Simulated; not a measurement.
Crystal: InAu3.

```
Au In
1.0
     3.16059    0.00000    0.00000
    -1.58029    2.73715    0.00000
     0.00000    0.00000    9.05757
Au In
3 1
Direct
  0.33333 0.66667 0.75160
  0.33333 0.66667 0.24840
  0.66667 0.33333 0.50000
  0.66667 0.33333 0.00000
```

The cell comes from a database or a generator and needn't be the stable form of this composition.

Base run:

| Quantity | Value |
| --- | --- |
| Program | unnamed code |
| Functional | PBEsol |
| Potentials or basis | all-electron LAPW, scalar-relativistic |
| Cutoff | 224 eV |
| Density cutoff | 897 eV |
| Basis error allowed | 0.002 eV/atom |
| k mesh | 10 × 10 × 3 |
| Occupations | fermi-dirac, width 0.05 eV |
| Spin | no spin polarisation |

Its results: pressure -7.3 GPa; largest force 0.196 eV/Å.

Task: After a change of settings the same cell gave: pressure -3.8 GPa; largest force 0.123 eV/Å. Which change was it?
A. functional from PBEsol to LDA
B. functional from PBEsol to r2SCAN
C. basis error allowed from 0.002 eV/atom to 0.001 eV/atom

Result: B.

Not every run made on this cell is shown here.

Wall-clock times with 4 atoms in the input: PBEsol single point, 2 min; LDA band structure, 2.4 min; PBEsol band structure, 2.6 min; r2SCAN band structure, 2.8 min. They ran on 2 threads of AMD EPYC (Zen 3). This isn't a like-for-like benchmark. The hosts were shared, so the times are rough. The program was a development build.
